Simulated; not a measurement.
LiTaO$_{3}$: pressure against volume

LiTaO$_{3}$, R3c, a = 5.137 Å, c = 13.802 Å. The program: r2SCAN, PAW, 500 eV, Γ-centred 6×6×6 mesh on 10 atoms, Gaussian smearing 0.02 eV; no spin polarisation. Shape and atoms are relaxed at each volume; pressure is positive in compression.

| V (Å³/atom) | P (GPa) |
| --- | --- |
| 9.882 | 9.38 |
| 10.198 | 4.29 |
| 10.513 | -0.01 |
| 10.828 | -3.63 |
| 11.144 | ? |

Problem. Take V0 = 10.513 Å³/atom, count pressures from its P0 = -0.01 GPa, fit the third-order Birch–Murnaghan form to the other rows, and predict the missing pressure.

Solution. With the Eulerian strain f = ½[(V0/V)^(2/3) − 1] and y = (P − P0)/[3f(1 + 2f)^(5/2)], the form is the line y = B0 + 1.5 B0 (B0′ − 4) f. Rows (f, y): 0.02106, 134.1; 0.01024, 133.1; -0.00974, 130.1. Means f = 0.007187, y = 132.43; Σ(Δf)² = 0.0004883, ΣΔfΔy = 0.06465; the slope is their ratio. y = 131.5 + 132.4 f GPa, so B0 = 131.5 GPa and B0′ = 4 + 2 × (132.4)/(3 × 131.5) = 4.67. At V = 11.144, f = -0.01906, y = 128.98 and P = -6.70 GPa. The run gave -6.49 GPa, so the fit is 0.21 GPa too low, 1.3 % of the span of the series, against an rms of 0.01 GPa on the fitted rows. The row lies outside the fitted range. The records show no cause, and too few rows are left to test a further term.

Spin–orbit coupling is left out, which can shift energies with elements as heavy as these.

Cost: 5 runs of about 13 core-minutes in all, on Intel Xeon Platinum 8223CL (Skylake/Cascade Lake) (shared hosts).